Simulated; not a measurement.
Runs of the program on LuAs. It takes space group Fm-3m (No. 225, cubic). The conventional cell has a = 5.676 Å, b = 5.676 Å, c = 5.676 Å, α = 90.00°, β = 90.00°, γ = 90.00°. Lu (site symmetry m-3m) has 6 As at 2.84 Å as nearest neighbours. As (site symmetry m-3m) has 6 Lu at 2.84 Å as nearest neighbours. The cell is a database's computed one.

| task | level | potentials or basis | cell | k mesh | cutoff (eV) | smearing | basis error allowed | mesh quality | gap on the mesh (eV) | pressure (GPa) | relaxed volume (Å³/atom) |
| --- | --- | --- | --- | --- | --- | --- | --- | --- | --- | --- | --- |
| band structure | BLYP | all-electron LAPW, scalar-relativistic | as given | 8 × 8 × 8 | 244 | fermi-dirac 0.05 eV | 0.001 eV/atom | not flagged | - | 4.7 | - |
| density of states | PBEsol | all-electron PAW datasets made for the crystal | as given | 8 × 8 × 8 | 340 | fermi-dirac 0.05 eV | - | not flagged | none | -2.8 | - |
| phonons | PBEsol | all-electron LAPW, scalar-relativistic | as given | 8 × 8 × 8 | 265 | fermi-dirac 0.05 eV | 0.001 eV/atom | not flagged | none | - | - |
| relaxation of cell and atoms | PBEsol+D4 | all-electron LAPW, scalar-relativistic | relaxed | 8 × 8 × 8 | - | fermi-dirac 0.05 eV | 0.001 eV/atom | not flagged | - | 0.0 | (b) |
| band structure | PBEsol | all-electron LAPW, non-relativistic | as given | 8 × 8 × 8 | 242 | fermi-dirac 0.05 eV | 0.001 eV/atom | not flagged | - | (a) | - |
| single point | PBEsol | all-electron LAPW, scalar-relativistic | as given | 5 × 5 × 5 | 244 | fermi-dirac 0.03 eV | 0.001 eV/atom | coarse | none | -2.6 | - |
| relaxation of cell and atoms | BLYP+D3(BJ) | all-electron LAPW, scalar-relativistic | relaxed | 8 × 8 × 8 | - | fermi-dirac 0.05 eV | 0.001 eV/atom | not flagged | - | 0.0 | 22.14 |
| single point | HSE06 | all-electron PAW datasets made for the crystal | as given | 6 × 6 × 6 | 380 | fermi-dirac 0.05 eV | - | coarse | none | - | - |

Alike in all rows: no spin polarisation.

Question: Estimate the missing entries.

Answer: (a) 1.1; (b) 21.73.

Caveats: some runs use coarse meshes; the k mesh is thin for a metal, which can move the energy by tens of meV per atom (some runs); the program warned that the printed levels may be off, so bands, gaps and densities of states are rough (some runs); a metal's response needs a denser mesh (some runs); relativity is left out, which matters for the heavier elements (some runs).

A k mesh can miss the band edges, and the runs leave out spin-orbit coupling on As, Lu.

A gap of «none» marks a metal or a gap under the smearing width.

Not every run made on this cell is shown here.

Time and hardware: 8 timed runs behind this needed 7.4 s to 6.2 min of wall time each (median 25 s), on 1 to 2 threads of various AMD EPYC, Arm Neoverse and Intel Xeon processors. Among them: PBEsol single point (2 atoms), 7.4 s on one thread; PBEsol band structure (2 atoms), 16 s on one thread; BLYP band structure (2 atoms), 20 s on one thread; PBEsol+D4 cell relaxation (2 atoms), 39 s on one thread; PBEsol phonon run, 56 s on one thread; HSE06 single point (2 atoms), 6.2 min on 2 threads. Launch command of the longest: `dft run input.yaml --threads 2 --pin off --max-ram 8192MiB --backend cpu --events-out ev --progress --plain --runs-dir out`. Each time covers all that its run computed. The hosts were shared, and the program was a development build.
